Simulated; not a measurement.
# ScB2 (P6/mmm): reference runs

Aim: a first look at ScB2 with PBEsol, on the cell as given and on a disturbed one.

Program: an electronic-structure code. These are calculated values, not measurements. Logs are shortened: lines on timing, memory, paths and dates and some standing lists are left out, and cuts for length are marked.

## 1. The structure

The structure is hexagonal, space group P6/mmm (No. 191). The conventional cell has a = 3.150 Å, b = 3.150 Å, c = 3.520 Å, α = 90.00°, β = 90.00°, γ = 120.00°. Sc (site symmetry 6/mmm) has 12 B at 2.53 Å as nearest neighbours. Around B (site symmetry -6m2) lie 3 B at 1.82 Å.

## 2. Single point, PBEsol

File input.yaml:

```yaml
crystal:
  lattice:
    - [3.15, 0.0, 0.0]
    - [-1.575, 2.7279800219, 0.0]
    - [0.0, 0.0, 3.52]
  atoms:
    - { symbol: Sc, position: [0.0, 0.0, 0.0] }
    - { symbol: B, position: [0.6666666667, 0.3333333333, 0.5] }
    - { symbol: B, position: [0.3333333333, 0.6666666667, 0.5] }
kpoints:
  mp_grid: { grid: [10, 10, 8] }
scf:
  occupations: { method: fermi_dirac, width: 0.05 }
hamiltonian:
  xc: pbesol
  pseudopotentials: { kind: all_electron, lapw: { basis_error: 0.001 } }
output:
  forces: true
  stress: true
  eigenvalues: true
  populations: true
```

Potentials or basis: all-electron LAPW, scalar-relativistic.

The run is started by

```sh
$ dft run input.yaml --threads 2 --pin off --max-ram 8192MiB --backend cpu --events-out ev --progress --plain --runs-dir out
```

The program printed:

```text
Warning: RAYON_NUM_THREADS=2 ignored (pool sized by the plan → 2); use --threads N
Sc: projections on atomic orbitals take those of the free atom 1s2 2s2 2p6 3s2 3p6 3d1 4s2, of charge +0.00 (hamiltonian.pseudopotentials.projection_atoms)
B: projections on atomic orbitals take those of the free atom 1s2 2s2 2p1, of charge +0.00 (hamiltonian.pseudopotentials.projection_atoms)
LAPW: plane waves up to 8.649 Å⁻¹, error target 1.0e-3 eV per atom; small_component_spin mean_spin; B in spheres of 0.909 Å, 5 of its electrons in bands, Dirac shells []; Sc in spheres of 1.275 Å, 17 of its electrons in bands, Dirac shells [] (how accurate: hamiltonian.pseudopotentials.lapw.basis_error, Limitations)
Engine: dft, x86_64-unknown-linux-gnu
Pseudopotentials: kind: all_electron
Pseudopotential: Sc, LAPW, valence charge 17, lapw/all_electron/scalar/gaussian/Sc, Koelling and Harmon's equation, gaussian nucleus
Pseudopotential: B, LAPW, valence charge 5, lapw/all_electron/scalar/gaussian/B, Koelling and Harmon's equation, gaussian nucleus
Functional definition: PBEsol
  exchange = pbesol_x
  correlation = pbesol_c
Crystal: 3 atoms, lattice volume = 30.248 Å³
Basis set: ecut = 284.99756417291803 eV, 339 PW (Γ), exchange–correlation at level 2
Bands: 18, of which v1, the nominal top of the filled ones, is band 14 counted from 1 (13 counted from 0)
Symmetry: 24 space group operations
Space group: P6/mmm (ITA 191), of the structure as read, at distance tolerance 3.1e-5 Å
k-points: 70 of 800
Non-local potential: Sc, projectors of the file, none
Non-local potential: B, projectors of the file, none
Initial density: superposition of atomic densities (chi_scale 0.1, normalization cell, long waves kept (reshape's long-wave potential 0.00 eV rms))
Initial wavefunctions: plane waves of lowest kinetic energy (no species holds an atomic orbital)
Functional: x = pbesol(κ = 0.804, μ = 0.12345679012345678), c = pbesol(β = 0.046)
iter 1 solved again at ethr=1.24e-2 eV; its pass at ethr=1.00e-1 eV (dr2=3.34e0 eV) is discarded
SCF iter   1: F=—  HF=-22120.953759 eV  |F-HF|=—  |Δ(HF+E_count)|=         —  Δρ=7.47e-2  dr2=3.35e0  ethr=1.24e-2  ⟨swp⟩=2.0  Hψ=8222  notcnv=0
preconditioner: auto → none  [metal: Δε(μ)=0.117 eV  Ē_g=17.760 eV  σ=0.050 eV  W_gap=0.49  n_scr=8 (ndim 8)  ℏωp=26.1 eV  f_vac=0.000  D(μ)=0.40/eV (n_scr^D=0)  sad-step TF]
SCF iter   2: F=—  HF=-22119.896748 eV  |F-HF|=—  |Δ(HF+E_count)|=    1.06e0  Δρ=3.49e-2  dr2=7.17e-1  ethr=1.24e-2  ⟨swp⟩=2.7  Hψ=3625  notcnv=0
iter 3 solved again at ethr=1.13e-4 eV; its pass at ethr=2.66e-3 eV (dr2=3.05e-2 eV) is discarded
SCF iter   3: F=—  HF=-22119.721592 eV  |F-HF|=—  |Δ(HF+E_count)|=   1.75e-1  Δρ=8.17e-3  dr2=3.07e-2  ethr=1.13e-4  ⟨swp⟩=2.0  Hψ=6694  notcnv=0
SCF iter   4: F=—  HF=-22119.703074 eV  |F-HF|=—  |Δ(HF+E_count)|=         —  Δρ=2.42e-3  dr2=8.33e-4  ethr=1.13e-4  ⟨swp⟩=3.0  Hψ=3889  notcnv=0
the basis was enlarged: its passes take 55.1 KiB over the memory plan, 2 of 2 planned eigensolver slots
SCF iter   5: F=—  HF=-22119.701148 eV  |F-HF|=—  |Δ(HF+E_count)|=   1.93e-3  Δρ=7.49e-4  dr2=1.21e-4  ethr=3.09e-6  ⟨swp⟩=3.0  Hψ=3637  notcnv=0
SCF iter   6: F=—  HF=-22119.701101 eV  |F-HF|=—  |Δ(HF+E_count)|=   4.79e-5  Δρ=1.33e-4  dr2=5.39e-6  ethr=4.48e-7  ⟨swp⟩=3.0  Hψ=3588  notcnv=0
SCF iter   7: F=-22119.701093 eV  HF=-22119.701093 eV  |F-HF|=2.35e-8  |Δ(HF+E_count)|=   7.18e-6  Δρ=1.46e-5  dr2=7.67e-8  ethr=1.99e-8  ⟨swp⟩=3.0  Hψ=3651  notcnv=0
SCF 1 converged in 7 iterations: F = -22119.701093 eV  dr2 = 7.67e-8
SCF converged after 7 iterations
Free energy (F): -22119.701093 eV
Harris-Foulkes:  -22119.701093 eV  (|F-HF|=2.35e-8)
Internal energy: -22119.692803 eV  (E = F + TS)
E sigma→0 (E₀):  -22119.696948 eV
Entropy (-TS):   -0.008290 eV (-2.763 meV/atom)
Fermi energy:    12.349458 eV
--- Per-component energies (eV) ---
  E_band       = -2931.348504
  E_kinetic    = 22287.414065
  E_xc         = -1255.547117
  E_electrostatic = -43151.559751  (all electrons and nuclei)
  E_smearing   = -0.008290  (= −TS)
  E_closure    = 0.000000  (closes the sum)
  E_atoms      = -22097.917348  (free atoms, spherical and without spin; not in F)
  Σ components = -22119.701093   (vs F -22119.701093, Δ=0.00e0)
  Basis errors (estimates in eV, not in F): energy 4.2e-4 per atom: plane waves 3.8e-4 (2.1e-4 summed), levels above the bands 1.5e-55, relativity 5.2e-9, radial functions 3.7e-5, core shells 3.7e-7; eigenvalues (radial functions only) 2.2e-6; not estimated: angular momenta, meshes, grids; target (lapw.basis_error) 1.0e-3; muffin-tin radii B 0.909 Å, Sc 1.275 Å
--- Forces (eV/Å), atoms counted from 1 ---
  atom   1  Sc    -0.00000000    -0.00000000     0.00000000
  atom   2  B      0.00000000     0.00000000     0.00000000
  atom   3  B      0.00000000     0.00000000    -0.00000000
  max |Σ_I F_I| component: 9.25e-18 eV/Å
--- Stress (GPa, compression-positive) ---
       -4.997925      -0.000000       0.000000
       -0.000000      -4.997925       0.000000
        0.000000       0.000000      -4.602023
  P = ⅓ Tr σ = -4.8660 GPa (-48.660 kbar)
--- Band table (eV; the first three rows and the last of 70) ---
  k-point 0: bands = ["-368.4601", "-368.4336", "-368.4336", "-158.8142", "-158.8037", "-35.6888", "-14.5099", "-14.1991", "-14.1991", "0.7791", "10.7903", "11.4631", "11.4631", "11.8963", "16.4360", "16.4360", "17.2063", "17.2063"]
  k-point 1: bands = ["-368.4601", "-368.4336", "-368.4336", "-158.8142", "-158.8037", "-35.6872", "-14.5380", "-14.1972", "-14.1972", "0.9529", "9.6888", "11.5920", "11.5920", "12.9043", "15.8860", "15.8860", "16.8978", "16.8978"]
  k-point 2: bands = ["-368.4601", "-368.4336", "-368.4336", "-158.8143", "-158.8037", "-35.6833", "-14.6052", "-14.1927", "-14.1927", "1.4234", "8.2343", "11.9608", "11.9608", "14.1352", "15.0792", "15.0792", "16.1284", "16.1284"]
  k-point 69: bands = ["-368.4601", "-368.4336", "-368.4336", "-158.8096", "-158.8083", "-35.6012", "-14.5686", "-14.5547", "-14.4735", "4.8277", "5.8247", "8.2404", "10.5943", "10.9502", "16.8383", "18.0740", "18.2222", "18.3007"]
--- Löwdin populations: 3 sites ---
  site symbol       q [e]
     0     Sc     20.1070
     1      B      5.4336
     2      B      5.4336
  spilling = 0.000836 (of n_electrons = 31.000000)
```

It took 4 s on 2 threads of AMD EPYC 7R43 (Zen 3), shared host; peak memory 0.37 GiB.

Results:

* Free energy: -22119.7011 eV
* Pressure: -4.9 GPa
* Band gap on the k mesh: none (metal or under the smearing width)
* Loewdin charges: Sc +0.89; B -0.43 e

Levels at points of the mesh, in eV from the Fermi level:
```csv
k point,band 10,band 11,band 12,band 13,band 14,band 15,band 16,band 17,band 18
"(0.00, 0.00, 0.00)",-11.57,-1.56,-0.89,-0.89,-0.45,4.09,4.09,4.86,4.86
"(0.00, 0.00, -0.50)",-10.03,-5.83,0.47,0.47,1.98,1.98,2.42,2.42,3.13
"(0.00, -0.50, 0.00)",-7.66,-7.55,-1.90,-1.90,-0.45,3.41,3.63,5.04,5.26
"(0.00, -0.50, -0.50)",-8.20,-6.11,-2.90,-2.13,-1.65,4.33,5.21,5.58,5.97
```

## 3. Equation of state, PBEsol

Potentials or basis: all-electron LAPW, scalar-relativistic.

No new run: the results of the series are fitted here.

Results:

| Item | Value |
| --- | --- |
| Equilibrium volume | 9.83 Å³/atom |
| Bulk modulus at fixed shape and positions | 201 GPa |
| Pressure derivative of the bulk modulus | 3.8 |

Energy against volume, from the lowest point:
| volume (Å³/atom) | energy (meV/atom) |
| --- | --- |
| 9.478 | 8.25 |
| 9.679 | 1.33 |
| 9.881 | 0.00 |
| 10.083 | 3.75 |
| 10.284 | 12.10 |
| 10.486 | 24.62 |
| 10.688 | 40.93 |

Caveat: the cell was scaled at fixed shape and fractional positions, which overstates the stiffness of a crystal with free parameters, most of all of layers and chains.

## 4. Single point, PBEsol (atoms moved at random, drawn with an rms of 0.05 Å)

Edit input.yaml of step 2 so:

```diff
@@ -6,5 +6,5 @@
   atoms:
-    - { symbol: Sc, position: [0.0, 0.0, 0.0] }
-    - { symbol: B, position: [0.6666666667, 0.3333333333, 0.5] }
-    - { symbol: B, position: [0.3333333333, 0.6666666667, 0.5] }
+    - { symbol: Sc, position: [0.007538, -0.00719, -0.007268] }
+    - { symbol: B, position: [0.64789, 0.344421, 0.500631] }
+    - { symbol: B, position: [0.34732, 0.661094, 0.487376] }
 kpoints:
```

Potentials or basis: all-electron LAPW, scalar-relativistic.

The run is started by

```sh
$ dft run input.yaml --threads 2 --pin off --max-ram 8192MiB --backend cpu --events-out ev --progress --plain --runs-dir out
```

The program printed:

```text
Warning: RAYON_NUM_THREADS=2 ignored (pool sized by the plan → 2); use --threads N
Sc: projections on atomic orbitals take those of the free atom 1s2 2s2 2p6 3s2 3p6 3d1 4s2, of charge +0.00 (hamiltonian.pseudopotentials.projection_atoms)
B: projections on atomic orbitals take those of the free atom 1s2 2s2 2p1, of charge +0.00 (hamiltonian.pseudopotentials.projection_atoms)
LAPW: plane waves up to 9.281 Å⁻¹, error target 1.0e-3 eV per atom; small_component_spin mean_spin; B in spheres of 0.842 Å, 5 of its electrons in bands, Dirac shells []; Sc in spheres of 1.175 Å, 19 of its electrons in bands, Dirac shells [] (how accurate: hamiltonian.pseudopotentials.lapw.basis_error, Limitations)
Engine: dft, x86_64-unknown-linux-gnu
Pseudopotentials: kind: all_electron
Pseudopotential: Sc, LAPW, valence charge 19, lapw/all_electron/scalar/gaussian/Sc, Koelling and Harmon's equation, gaussian nucleus
Pseudopotential: B, LAPW, valence charge 5, lapw/all_electron/scalar/gaussian/B, Koelling and Harmon's equation, gaussian nucleus
Functional definition: PBEsol
  exchange = pbesol_x
  correlation = pbesol_c
Crystal: 3 atoms, lattice volume = 30.248 Å³
Basis set: ecut = 328.15288083375117 eV, 407 PW (Γ), exchange–correlation at level 2
Bands: 19, of which v1, the nominal top of the filled ones, is band 15 counted from 1 (14 counted from 0)
Symmetry: 1 space group operations
Space group: P1 (ITA 1), of the structure as read, at distance tolerance 3.1e-5 Å
k-points: 404 of 800 (time reversal used)
Non-local potential: Sc, projectors of the file, none
Non-local potential: B, projectors of the file, none
Initial density: superposition of atomic densities (chi_scale 0.1, normalization cell, long waves kept (reshape's long-wave potential 0.00 eV rms))
Initial wavefunctions: plane waves of lowest kinetic energy (no species holds an atomic orbital)
Functional: x = pbesol(κ = 0.804, μ = 0.12345679012345678), c = pbesol(β = 0.046)
iter 1 solved again at ethr=1.25e-2 eV; its pass at ethr=1.00e-1 eV (dr2=3.63e0 eV) is discarded
SCF iter   1: F=—  HF=-22120.847657 eV  |F-HF|=—  |Δ(HF+E_count)|=         —  Δρ=7.80e-2  dr2=3.63e0  ethr=1.25e-2  ⟨swp⟩=2.0  Hψ=50322  notcnv=0
preconditioner: auto → none  [metal: Δε(μ)=0.016 eV  Ē_g=17.750 eV  σ=0.050 eV  W_gap=0.08  n_scr=8 (ndim 8)  ℏωp=26.1 eV  f_vac=0.000  D(μ)=0.79/eV (n_scr^D=2)  sad-step TF]
SCF iter   2: F=—  HF=-22119.793318 eV  |F-HF|=—  |Δ(HF+E_count)|=    1.05e0  Δρ=3.78e-2  dr2=8.33e-1  ethr=1.25e-2  ⟨swp⟩=2.9  Hψ=21860  notcnv=0
iter 3 solved again at ethr=1.73e-4 eV; its pass at ethr=2.87e-3 eV (dr2=5.03e-2 eV) is discarded
SCF iter   3: F=—  HF=-22119.580454 eV  |F-HF|=—  |Δ(HF+E_count)|=   2.13e-1  Δρ=9.81e-3  dr2=5.04e-2  ethr=1.73e-4  ⟨swp⟩=2.0  Hψ=41006  notcnv=0
SCF iter   4: F=—  HF=-22119.558298 eV  |F-HF|=—  |Δ(HF+E_count)|=         —  Δρ=2.48e-3  dr2=9.27e-4  ethr=1.73e-4  ⟨swp⟩=3.0  Hψ=23602  notcnv=0
the basis was enlarged: its passes take 97.6 KiB over the memory plan, 2 of 2 planned eigensolver slots
SCF iter   5: F=—  HF=-22119.557310 eV  |F-HF|=—  |Δ(HF+E_count)|=   9.88e-4  Δρ=8.49e-4  dr2=1.31e-4  ethr=3.20e-6  ⟨swp⟩=3.0  Hψ=22770  notcnv=0
SCF iter   6: F=—  HF=-22119.557249 eV  |F-HF|=—  |Δ(HF+E_count)|=   6.09e-5  Δρ=1.47e-4  dr2=4.97e-6  ethr=4.51e-7  ⟨swp⟩=3.0  Hψ=22158  notcnv=0
SCF iter   7: F=—  HF=-22119.557249 eV  |F-HF|=—  |Δ(HF+E_count)|=   5.15e-7  Δρ=2.54e-5  dr2=3.53e-7  ethr=1.71e-8  ⟨swp⟩=3.0  Hψ=22615  notcnv=0
SCF iter   8: F=-22119.557248 eV  HF=-22119.557248 eV  |F-HF|=1.07e-8  |Δ(HF+E_count)|=   1.57e-7  Δρ=4.56e-6  dr2=1.02e-8  ethr=1.22e-9  ⟨swp⟩=3.0  Hψ=22735  notcnv=0
SCF 1 converged in 8 iterations: F = -22119.557248 eV  dr2 = 1.02e-8
SCF converged after 8 iterations
Free energy (F): -22119.557248 eV
Harris-Foulkes:  -22119.557248 eV  (|F-HF|=1.07e-8)
Internal energy: -22119.549280 eV  (E = F + TS)
E sigma→0 (E₀):  -22119.553264 eV
Entropy (-TS):   -0.007968 eV (-2.656 meV/atom)
Fermi energy:    12.372526 eV
--- Per-component energies (eV) ---
  E_band       = -3839.687869
  E_kinetic    = 22288.213149
  E_xc         = -1255.668632
  E_electrostatic = -43152.093798  (all electrons and nuclei)
  E_smearing   = -0.007968  (= −TS)
  E_closure    = 0.000000  (closes the sum)
  E_atoms      = -22097.917348  (free atoms, spherical and without spin; not in F)
  Σ components = -22119.557248   (vs F -22119.557248, Δ=0.00e0)
  Basis errors (estimates in eV, not in F): energy 5.1e-4 per atom: plane waves 4.7e-4 (2.7e-4 summed), levels above the bands 2.6e-50, relativity 8.0e-9, radial functions 4.0e-5, core shells 3.6e-12; eigenvalues (radial functions only) 3.1e-6; not estimated: angular momenta, meshes, grids; target (lapw.basis_error) 1.0e-3; muffin-tin radii B 0.842 Å, Sc 1.175 Å
--- Forces (eV/Å), atoms counted from 1 ---
  atom   1  Sc    -0.39798810     0.22243949     0.04761814
  atom   2  B      1.92589121    -0.89408531    -0.33516425
  atom   3  B     -1.52789976     0.67164438     0.28759748
  max |Σ_I F_I| component: 5.14e-5 eV/Å
--- Stress (GPa, compression-positive) ---
       -2.338946      -0.141446      -0.017156
       -0.141446      -3.585688      -0.032856
       -0.017156      -0.032856      -3.683137
  P = ⅓ Tr σ = -3.2026 GPa (-32.026 kbar)
--- Band table (eV; the first three rows and the last of 404) ---
  k-point 0: bands = ["-454.1792", "-368.4414", "-368.4167", "-368.4151", "-158.8171", "-158.8031", "-35.6769", "-14.5001", "-14.1954", "-14.1824", "0.7607", "10.7581", "10.8714", "11.8928", "12.0392", "16.3724", "16.4941", "16.8642", "17.4762"]
  k-point 1: bands = ["-454.1792", "-368.4414", "-368.4167", "-368.4151", "-158.8171", "-158.8031", "-35.6752", "-14.5284", "-14.1934", "-14.1806", "0.9345", "9.6624", "11.0018", "12.1648", "12.8938", "15.5770", "16.0810", "16.5986", "17.2529"]
  k-point 2: bands = ["-454.1792", "-368.4414", "-368.4167", "-368.4151", "-158.8171", "-158.8031", "-35.6713", "-14.5960", "-14.1885", "-14.1763", "1.4049", "8.2146", "11.3242", "12.5677", "14.1197", "14.6592", "15.3934", "15.9110", "16.4463"]
  k-point 403: bands = ["-454.1792", "-368.4414", "-368.4167", "-368.4151", "-158.8133", "-158.8069", "-35.5969", "-14.6583", "-14.5616", "-14.2902", "4.3964", "5.7200", "9.5854", "9.8884", "11.0295", "16.5982", "17.5616", "18.1191", "18.3011"]
--- Löwdin populations: 3 sites ---
  site symbol       q [e]
     0     Sc     20.1121
     1      B      5.4310
     2      B      5.4302
  spilling = 0.000862 (of n_electrons = 31.000000)
```

Run time: 41 s. Hardware: 2 threads of AMD EPYC 7R43 (Zen 3), shared host; peak memory 0.74 GiB.

Results:

* Free energy: -22119.5572 eV
* Pressure: -3.2 GPa
* Largest force: 2.150 eV/Å
* Band gap on the k mesh: none (metal or under the smearing width)
* Loewdin charges: Sc +0.89; B -0.43 e

Forces on the atoms (eV/Å):
```
Sc  -0.398  0.222  0.048
B    1.926 -0.894 -0.335
B   -1.528  0.672  0.288
```

Stress tensor (GPa, compression positive):
```
-2.34 -0.14 -0.02
-0.14 -3.59 -0.03
-0.02 -0.03 -3.68
```

Levels at points of the mesh, in eV from the Fermi level:
```tsv
k point	band 13	band 14	band 15	band 16	band 17	band 18
(0.00, 0.00, 0.00)	-1.50	-0.48	-0.33	4.00	4.12	4.49
(0.00, 0.00, -0.50)	-0.39	1.20	1.61	2.32	2.42	2.43
(0.00, -0.50, 0.00)	-2.08	-2.00	-0.50	3.32	3.96	5.03
(0.00, -0.50, -0.50)	-2.92	-2.04	-1.80	4.33	5.10	5.19
(-0.50, 0.00, 0.00)	-2.17	-2.14	-0.52	3.35	4.16	5.04
(-0.50, 0.00, -0.50)	-3.03	-1.96	-1.87	4.35	5.11	5.20
(-0.50, -0.50, 0.00)	-1.65	-1.58	-0.39	2.83	3.34	5.01
(-0.50, -0.50, -0.50)	-2.79	-2.48	-1.34	4.23	5.19	5.75
```

## 5. Summary

| task | cell | cutoff (eV) | gap on the mesh (eV) | pressure (GPa) |
| --- | --- | --- | --- | --- |
| single point | as given | 285 | none | -4.9 |
| equation of state | as given | - | - | - |
| single point | atoms moved at random, drawn with an rms of 0.05 Å | 328 | none | -3.2 |

Alike in all rows: level PBEsol; potentials or basis all-electron LAPW, scalar-relativistic; no spin polarisation; k mesh 10 × 10 × 8; smearing fermi-dirac 0.05 eV; basis error allowed 0.001 eV/atom.

Caveats: the cell was scaled at fixed shape and fractional positions, which overstates the stiffness of a crystal with free parameters, most of all of layers and chains (some runs).

Compare energies only between runs with the same functional and basis.
